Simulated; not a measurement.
Input and command of a calculation (plane waves; scalar-relativistic PAW potentials unless the input names others):

```yaml
crystal:
  lattice:
    - [4.2969879244, 0.0, 0.0]
    - [-2.1484939622, 3.7213007023, 0.0]
    - [0.0, 0.0, 4.6311649592]
  atoms:
    - { symbol: Na, position: [0.33333333, 0.66666667, 0.0] }
    - { symbol: Na, position: [0.66666667, 0.33333333, 0.0] }
    - { symbol: Na, position: [0.0, 0.0, 0.5] }
    - { symbol: "N", position: [0.0, 0.0, 0.0] }
basis:
  ecutwfc: 420
kpoints:
  mp_grid: { grid: [12, 12, 10] }
hamiltonian:
  xc: pbe
scf:
  occupations: { method: gaussian, width: 0.1 }
  mixing: { algorithm: broyden, beta: 1.0, ndim: 1, preconditioner: none }
  max_iter: 80
output:
  forces: true
  eigenvalues: true
  stress: true
```

```bash
dft run input.yaml --threads 1 --pin off --max-ram 1331MiB --backend cpu --events-out ev --progress --plain --runs-dir out
```

Abridged log:
```
Basis set: ecut = 420 eV, 1473 PW (Γ), exchange–correlation on 60×60×64 points (8 copies of the dense FFT grid, shifted against one another)
Bands: 20, of which v1, the nominal top of the filled ones, is band 16 counted from 1 (15 counted from 0)
Symmetry: 24 space group operations
k-points: 114 of 1440
SCF iter   1: F=—  HF=-4842.066249 eV  |F-HF|=—  |Δ(HF+E_count)|=         —  Δρ=3.23e-3  dr2=1.64e-2  ethr=1.77e-3  ⟨swp⟩=5.1  Hψ=9319  notcnv=0
SCF iter   2: F=—  HF=-4842.099847 eV  |F-HF|=—  |Δ(HF+E_count)|=   3.36e-2  Δρ=1.40e-2  dr2=2.26e-1  ethr=5.13e-5  ⟨swp⟩=2.1  Hψ=4161  notcnv=0  κ⁻¹=1.0e0(r=1)
SCF iter   3: F=—  HF=-4842.063024 eV  |F-HF|=—  |Δ(HF+E_count)|=   3.68e-2  Δρ=1.25e-3  dr2=1.60e-3  ethr=5.13e-5  ⟨swp⟩=2.0  Hψ=3144  notcnv=0  κ⁻¹=1.0e0(r=1)
SCF iter   4: F=—  HF=-4842.062780 eV  |F-HF|=—  |Δ(HF+E_count)|=   2.45e-4  Δρ=6.53e-4  dr2=1.80e-4  ethr=5.01e-6  ⟨swp⟩=2.1  Hψ=3871  notcnv=0  κ⁻¹=1.0e0(r=1)
SCF iter   5: F=—  HF=-4842.062777 eV  |F-HF|=—  |Δ(HF+E_count)|=   2.38e-6  Δρ=7.98e-4  dr2=6.35e-4  ethr=5.64e-7  ⟨swp⟩=2.0  Hψ=4107  notcnv=0  κ⁻¹=1.0e0(r=1)
SCF iter   6: F=—  HF=-4842.062862 eV  |F-HF|=—  |Δ(HF+E_count)|=   8.52e-5  Δρ=1.01e-3  dr2=1.13e-3  ethr=5.64e-7  ⟨swp⟩=2.0  Hψ=2740  notcnv=0  κ⁻¹=1.0e0(r=1)
SCF iter   7: F=—  HF=-4842.062675 eV  |F-HF|=—  |Δ(HF+E_count)|=   1.87e-4  Δρ=2.96e-4  dr2=3.06e-5  ethr=5.64e-7  ⟨swp⟩=2.0  Hψ=4109  notcnv=0  κ⁻¹=1.0e0(r=1)
SCF iter   8: F=—  HF=-4842.062682 eV  |F-HF|=—  |Δ(HF+E_count)|=   6.58e-6  Δρ=3.64e-4  dr2=1.04e-4  ethr=9.57e-8  ⟨swp⟩=2.0  Hψ=4115  notcnv=0  κ⁻¹=1.0e0(r=1)
   ...
SCF iter  12: F=—  HF=-4842.062668 eV  |F-HF|=—  |Δ(HF+E_count)|=   1.23e-5  Δρ=2.88e-4  dr2=9.63e-5  ethr=2.90e-8  ⟨swp⟩=2.0  Hψ=2740  notcnv=0  κ⁻¹=1.0e0(r=1)
SCF iter  13: F=—  HF=-4842.062653 eV  |F-HF|=—  |Δ(HF+E_count)|=   1.49e-5  Δρ=6.13e-5  dr2=1.29e-6  ethr=2.90e-8  ⟨swp⟩=2.0  Hψ=3941  notcnv=0  κ⁻¹=1.0e0(r=1)
SCF iter  14: F=—  HF=-4842.062653 eV  |F-HF|=—  |Δ(HF+E_count)|=   1.99e-7  Δρ=5.82e-5  dr2=1.85e-6  ethr=4.04e-9  ⟨swp⟩=2.0  Hψ=4131  notcnv=0  κ⁻¹=1.0e0(r=1)
SCF iter  15: F=—  HF=-4842.062653 eV  |F-HF|=—  |Δ(HF+E_count)|=   8.06e-8  Δρ=6.92e-5  dr2=5.57e-6  ethr=4.04e-9  ⟨swp⟩=2.0  Hψ=4042  notcnv=0  κ⁻¹=1.0e0(r=1)
SCF iter  16: F=—  HF=-4842.062653 eV  |F-HF|=—  |Δ(HF+E_count)|=   6.09e-7  Δρ=3.44e-5  dr2=6.33e-7  ethr=4.04e-9  ⟨swp⟩=2.0  Hψ=4006  notcnv=0  κ⁻¹=1.0e0(r=1)
SCF iter  17: F=—  HF=-4842.062653 eV  |F-HF|=—  |Δ(HF+E_count)|=   1.79e-7  Δρ=2.35e-5  dr2=3.47e-7  ethr=1.98e-9  ⟨swp⟩=2.0  Hψ=4048  notcnv=0  κ⁻¹=1.0e0(r=1)
SCF iter  18: F=—  HF=-4842.062653 eV  |F-HF|=—  |Δ(HF+E_count)|=   6.82e-7  Δρ=6.56e-5  dr2=5.03e-6  ethr=1.09e-9  ⟨swp⟩=2.0  Hψ=4095  notcnv=0  κ⁻¹=1.0e0(r=1)
SCF iter  19: F=-4842.062652 eV  HF=-4842.062652 eV  |F-HF|=9.54e-8  |Δ(HF+E_count)|=   7.67e-7  Δρ=1.30e-5  dr2=7.21e-8  ethr=3.13e-10  ⟨swp⟩=2.8  Hψ=8873  notcnv=0
the search or the solves at the SCF's close seem to have found levels that the self-consistency loop had missed (the run counts 3). By its estimate they hold under 1e-12 electrons; where the run keeps them, the occupations were computed again with them
SCF 1 converged in 19 iterations: F = -4842.062652 eV  dr2 = 7.21e-8
SCF converged after 19 iterations
Stability not checked: this state was not tested for a lower state beside it, because the mixer in use, unlike msr1, does not test its closes by its own steps (another_mixer; see scf.mixing.algorithm and scf.lower_state_search)
Free energy (F): -4842.062652 eV
Harris-Foulkes:  -4842.062652 eV  (|F-HF|=9.54e-8)
Internal energy: -4842.061179 eV  (E = F + TS)
E sigma→0 (E₀):  -4842.061916 eV
Entropy (-TS):   -0.001473 eV (-0.368 meV/atom)
Fermi energy:    3.541807 eV
--- Forces (eV/Å), atoms counted from 1 ---
  atom   1  Na     0.00000000     0.00000000     0.00000000
  atom   2  Na     0.00000000     0.00000000     0.00000000
  atom   3  Na     0.00000000     0.00000000     0.00000000
  atom   4  N      0.00000000     0.00000000     0.00000000
--- Stress (GPa, compression-positive) ---
        4.028844       0.000000       0.000000
        0.000000       4.028844       0.000000
        0.000000       0.000000       2.919827
  P = ⅓ Tr σ = 3.6592 GPa (36.592 kbar)
```

One setting here is unusual or wrong in general: mixing far too strong (scf.mixing: not typed → {"algorithm": "broyden", "beta": 1.0, "ndim": 1, "preconditioner": "none"}). For this cell it did little harm to the result: the run converged in 19 SCF iterations (reference: 8) with an energy at zero smearing within 0.01 meV/atom of the reference's, pressure 3.66 GPa, largest force 0.000 eV/Å, no gap on the mesh. A reference run from the same start on usual settings converged with pressure 3.66 GPa, largest force 0.000 eV/Å, no gap on the mesh.

Of two timed runs behind this (inputs of 4 atoms), the shorter needed 22 s of wall time and the longer 36 s, on one thread (processor not recorded). For example: PBE single point, 22 s. The program was a development build.
